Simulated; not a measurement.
Runs of the program on TaN. The structure is hexagonal, space group P-6m2 (No. 187). Conventional cell: a = 2.938 Å, b = 2.938 Å, c = 2.883 Å, α = 90.00°, β = 90.00°, γ = 120.00°. Ta (site symmetry -6m2) has 6 N at 2.23 Å as nearest neighbours. Around N (site symmetry -6m2) lie 6 Ta at 2.23 Å.

```csv
task,level,cutoff (eV),pressure (GPa),V0 of scaled cells (Å³/atom),B0 (GPa)
equation of state,PBEsol,-,-,(a),360
equation of state,LDA,-,-,10.43,(c)
band structure,LDA,350,-11.5,-,-
equation of state,r2SCAN,-,-,10.77,(b)
band structure,PBEsol,350,-4.8,-,-
```

Alike in all rows: potentials or basis all-electron LAPW, scalar-relativistic; no spin polarisation; cell as given; k mesh 10 × 10 × 9; smearing fermi-dirac 0.05 eV; basis error allowed 0.001 eV/atom.

Task: Estimate the missing entries.

Result: (a) 10.63; (b) 357; (c) 379.

Caveats: the cell was scaled at fixed shape and fractional positions, which overstates the stiffness of a crystal with free parameters, most of all of layers and chains (some runs).

Runs at the PBE level aren't shown here.

Wall time of the runs with 2 atoms in the input: PBEsol band structure, 26 s; LDA band structure, 27 s; LDA equation of state, 2.6 min; PBEsol equation of state, 3.5 min; r2SCAN equation of state, 4 min. They ran on one thread of AMD EPYC 7R13 (Zen 3). This isn't a like-for-like benchmark. The hosts were shared, and the program was a development build.
